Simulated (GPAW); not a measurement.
Runs of GPAW 26.7.0 on Si. The structure is cubic, space group Fd-3m (No. 227). The conventional cell has a = 5.444 Å, b = 5.444 Å, c = 5.444 Å, α = 90.00°, β = 90.00°, γ = 90.00°. Si (site symmetry -43m) has 4 Si at 2.36 Å as nearest neighbours. 

| task | level | potentials or basis | band path | band points | gap on the mesh (eV) | V0 of scaled cells (Å³/atom) | B0 (GPa) |
| --- | --- | --- | --- | --- | --- | --- | --- |
| equation of state | PBE+D3 | GPAW PAW data sets (gpaw-data 1.2.1), pw | - | - | - | 20.35 | (a) |
| band structure | vdW-DF2 | GPAW PAW data sets (gpaw-data 1.2.1), pw | GXWKGLUWLK,UX | 80 | (b) | - | - |
| equation of state | LDA | the program's PAW data sets (release 1.2.1) made for this functional, pw | - | - | - | 19.75 | 97 |
| band structure | mBEEF | GPAW PAW data sets (gpaw-data 1.2.1), pw | GXWKGLUWLK,UX | 60 | 1.03 | - | - |

Alike in all rows: no spin polarisation; cell as given; k mesh 8 × 8 × 8; cutoff (eV) 600; smearing fermi-dirac 0.05 eV.

Question: Estimate the missing entries.

Answer: (a) 88; (b) 0.91.

Caveats: the PAW data sets were made with another functional, which shifts forces and pressure a little (some runs).

A k mesh can miss the band edges.

Wall times with 2 atoms in the input: vdW-DF2 band structure, 30 s; LDA equation of state, 58 s; PBE+D3 equation of state, 64 s; mBEEF band structure, 98 s. They ran on one thread of Arm Neoverse V1. This isn't a like-for-like benchmark. The hosts were shared, so the times are rough.
